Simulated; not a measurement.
Runs of the program on TiPd. The structure is tetragonal, space group P4/mmm (No. 123). Conventional cell: a = 2.815 Å, b = 2.815 Å, c = 3.866 Å, α = 90.00°, β = 90.00°, γ = 90.00°. Around Pd (site symmetry 4/mmm) lie 8 Ti at 2.77 Å and 4 Pd at 2.81 Å. Ti (site symmetry 4/mmm) has 8 Pd at 2.77 Å and 4 Ti at 2.81 Å as nearest neighbours. The cell comes from a database or a generator and needn't be the stable form of this composition.

```csv
task,level,k mesh,cutoff (eV),mesh quality,V0 of scaled cells (Å³/atom),B0 (GPa)
equation of state,HSE06,6 × 6 × 4,420,coarse,15.22,170
equation of state,LDA,9 × 9 × 7,420,not flagged,14.51,(b)
equation of state,r2SCAN,9 × 9 × 7,500,not flagged,(a),169
equation of state,PBEsol,9 × 9 × 7,420,not flagged,14.95,176
```

Alike in all rows: potentials or basis built-in PAW; no spin polarisation; cell as given; smearing fermi-dirac 0.05 eV.

Task: Fill in the values left out.

Result: (a) 15.30; (b) 191.

Caveats: some runs use coarse meshes; the cell was scaled at fixed shape and fractional positions, which overstates the stiffness of a crystal with free parameters, most of all of layers and chains; the PAW data sets come from PBE, with cores solved anew for the run's functional, which leaves a small shift of forces and pressure.

Not every run made on this cell is shown here.

Wall time of the runs with 2 atoms in the input: PBEsol equation of state, 13 s on one thread; LDA equation of state, 15 s on one thread; r2SCAN equation of state, 37 s on one thread; HSE06 equation of state, 77 s on 2 threads. They ran on AMD EPYC 7R13 (Zen 3) or Intel Xeon at 2.3 GHz. This isn't a like-for-like benchmark. The hosts were shared, and the program was a development build.
